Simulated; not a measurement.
CsH, DFT, r2SCAN, all-electron LAPW, scalar-relativistic, run on 1 thread of Arm Neoverse V2 on a shared host.

The cell is the one relaxed in the Materials Project (mp-1057286), not relaxed further here; entries there can be hypothetical.

Command: `dft run input.yaml --threads 1 --pin off --max-ram 2048MiB --backend cpu --events-out ev --progress --plain --runs-dir out`

```yaml
crystal:
  lattice:
    - [0.0, 3.19125442, 3.19125442]
    - [3.19125442, 0.0, 3.19125442]
    - [3.19125442, 3.19125442, 0.0]
  atoms:
    - { symbol: Cs, position: [0.0, 0.0, 0.0] }
    - { symbol: H, position: [0.5, 0.5, 0.5] }
kpoints:
  mp_grid: { grid: [7, 7, 7] }
  band_path:
    path:
      - [0.0, 0.0, 0.0]
      - [0.5, 0.0, 0.5]
      - [0.625, 0.25, 0.625]
      - [0.375, 0.375, 0.75]
      - [0.0, 0.0, 0.0]
      - [0.5, 0.5, 0.5]
      - [0.5, 0.25, 0.75]
      - [0.5, 0.0, 0.5]
    npoints: 14
scf:
  occupations: { method: fermi_dirac, width: 0.02 }
hamiltonian:
  xc: r2scan
  pseudopotentials: { kind: all_electron, lapw: { basis_error: 0.0005 } }
output:
  forces: true
  stress: true
  eigenvalues: true
  populations: true
  dos: { projected: true, de: 0.2, e_range: [-14, 8] }
```

(1) How large is the problem that the program sets up?

(2) Estimate the wall time and the peak memory.

(3) And the same cell and mesh by PAW (frozen-core files), asked for forces, stress, eigenvalues, efg, populations, bader, dos, write_density, write_potential, elf and the same band path, on the same hardware?

(4) And the same cell and mesh by all-electron PAW (datasets made for this crystal), asked for forces, stress, eigenvalues, efg and the same band path, on the same hardware?

## Answers

(1) 20 irreducible k-points, 169 plane waves at Γ, 17 bands.

(2) 7.6 s of wall time for 7 SCF iterations, with a peak of 0.26 GiB. Times on shared machines scatter by tens of per cent.

(3) 15 s, peak memory 0.52 GiB.

(4) 23 s, peak memory 0.58 GiB.
